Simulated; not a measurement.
Crystal: ScF3.

```xyz
4
Lattice="4.0125 0.0000 0.0000 0.0000 4.0125 0.0000 0.0000 0.0000 4.0125" Properties=species:S:1:pos:R:3 pbc="T T T"
Sc    0.0000    0.0000    0.0000
F     0.0000    0.0000    2.0062
F     0.0000    2.0062    0.0000
F     2.0062    0.0000    0.0000
```

| Quantity | Value |
| --- | --- |
| Program | unnamed code |
| Task | relaxation of cell and atoms |
| Functional | BPBE |
| Potentials or basis | built-in PAW |
| Cutoff | 420 eV (not typed: the program's choice for these potentials) |
| k mesh | 7 × 7 × 7 |
| Occupations | fermi-dirac, width 0.05 eV |
| Spin | no spin polarisation |

At the start: volume 16.15 Å³/atom.

Q: Where does the relaxation end?

A: It ends after 6 steps and the volume is 16.81 Å³/atom (+4.1 %); space group Pm-3m (No. 221, to 0.05 Å).

Step by step:
```
step  energy change (eV)  largest force (eV/Å)  volume (Å³)
   1              0.0000                0.0000        64.60
   2             -0.0207                0.0000        66.32
   3             -0.0208                0.0000        67.01
   4             -0.0315                0.0000        67.01
   5             -0.0309                0.0000        67.26
   6             -0.0320                0.0000        67.26
```

Final structure:
```
CELL_PARAMETERS angstrom
4.06676 0.00000 0.00000
0.00000 4.06676 0.00000
0.00000 0.00000 4.06676
ATOMIC_POSITIONS crystal
Sc 0.00000 0.00000 0.00000
F 0.00000 0.00000 0.50000
F 0.00000 0.50000 0.00000
F 0.50000 0.00000 0.00000
```

Caveat: the plane-wave basis is chosen anew once the cell has moved, so the energies of steps on either side of that aren't comparable; the pressure holds a Pulay correction of +0.5 GPa for the finite cutoff; the PAW data sets come from PBE, with cores solved anew for the run's functional, which leaves a small shift of forces and pressure.

The BPBE cell relaxation behind this (4 atoms in its input) took 5.9 s of wall time on 2 threads of Arm Neoverse V1, with a peak memory of 0.33 GiB. The command was `dft run input.yaml --threads 2 --pin off --max-ram 5120MiB --backend cpu --events-out ev --progress --plain --runs-dir out`. The host was shared with other jobs. The program was a development build.
